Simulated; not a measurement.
## CuPd (Skaergaardite): equation of state with PBE

Crystal: CuPd (Skaergaardite).

```xyz
2
Lattice="2.9880 0.0000 0.0000 0.0000 2.9880 0.0000 0.0000 0.0000 2.9880" Properties=species:S:1:pos:R:3 pbc="T T T"
Pd    1.4940    1.4940    1.4940
Cu    0.0000    0.0000    0.0000
```

```json
{
  "Program": "unnamed code",
  "Task": "equation of state",
  "Functional": "PBE",
  "Potentials or basis": "all-electron LAPW, scalar-relativistic",
  "Basis error allowed": "0.0005 eV/atom",
  "k mesh": "9 × 9 × 9",
  "Occupations": "fermi-dirac, width 0.05 eV",
  "Spin": "no spin polarisation"
}
```

```yaml
Equilibrium_volume: 13.70 Å³/atom
Bulk_modulus: 154 GPa
Pressure_derivative_of_the_bulk_modulus: 5.3
```

Energy against volume, from the lowest point:
```tsv
volume (Å³/atom)	energy (meV/atom)
12.538	56.27
12.805	31.77
13.072	14.78
13.339	4.45
13.605	0.00
13.872	0.75
14.139	6.10
```

All runs of the series together: 48 s on 1 thread of Intel(R) Xeon(R) 6975P-C (Granite Rapids), on a shared host.

PBE usually gives volumes a little too large and moduli too small. Zero-point motion and thermal expansion aren't in these numbers.
